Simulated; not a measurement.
**Density of states of Li3Sb**

```cif
data_structure
_symmetry_space_group_name_H-M 'Fm-3m'
_symmetry_Int_Tables_number 225
_cell_length_a 6.5590
_cell_length_b 6.5590
_cell_length_c 6.5590
_cell_angle_alpha 90.000
_cell_angle_beta 90.000
_cell_angle_gamma 90.000
_cell_volume 282.17
loop_
_atom_site_label
_atom_site_type_symbol
_atom_site_symmetry_multiplicity
_atom_site_Wyckoff_symbol
_atom_site_fract_x
_atom_site_fract_y
_atom_site_fract_z
_atom_site_occupancy
Li1 Li 4 b 0.50000 0.00000 0.00000 1
Li2 Li 8 c 0.25000 0.75000 0.75000 1
Sb1 Sb 4 a 0.00000 0.00000 0.00000 1
```

The runs use the primitive cell with vectors (0.000, 3.280, 3.280), (3.280, 0.000, 3.280), (3.280, 3.280, 0.000) Å, to which the k mesh refers.

The geometry is COD entry 1011380, unchecked; take it as a test cell. It is an old determination, and later ones may differ.

Spin–orbit coupling is left out, though it moves levels of the heavy atoms by tenths of an eV or more.

All numbers below come from DFT, LDA, all-electron LAPW, scalar-relativistic.

Sampling and basis: a Γ-centred 11×11×11 k mesh, Fermi–Dirac smearing of 0.08 eV, basis error target 0.5 meV/atom, no spin polarisation.

Problem. Which of the resolved shells contributes most in the top eV of the valence band?

Solution. Sb 5p, with 90 % of all states there; Li 2s follows with 3 %.

Problem. Tabulate the density of states.

Solution. States per eV and cell, averaged over 0.6 eV, from -4.0 to 1.8 eV, with energies (bin centres) from the valence-band top; empty bins are left out. The partial columns, the largest 3 alone, are projections on Löwdin-orthogonalised atomic shells (those that the program's projection atoms carry: the occupied ones and, for some elements, an empty d or f shell; other empty shells have no column), summed over atoms of an element. Weights on diffuse s and p shells depend on that basis and aren't pure angular character.
```tsv
E (eV)	total	Sb 5p	Li 2s	Sb 5s
-3.8	0.29	0.18	0.10	0.00
-3.2	2.16	1.44	0.61	0.06
-2.6	1.48	1.09	0.29	0.05
-2.0	2.29	1.86	0.27	0.03
-1.4	1.94	1.65	0.14	0.02
-0.8	1.42	1.27	0.05	0.01
-0.2	0.42	0.39	0.01	0.00
1.0	0.21	0.01	0.17	0.01
1.6	0.69	0.04	0.48	0.03
```

Cost: the run behind this (4 atoms in its input) took 12 s of wall time on one thread of Intel Xeon 6975P-C (Granite Rapids), with a peak memory of 0.38 GiB. Command: `dft run input.yaml --threads 1 --pin off --max-ram 4096MiB --backend cpu --events-out ev --progress --plain --runs-dir out`. The host was shared, and the program was a development build.
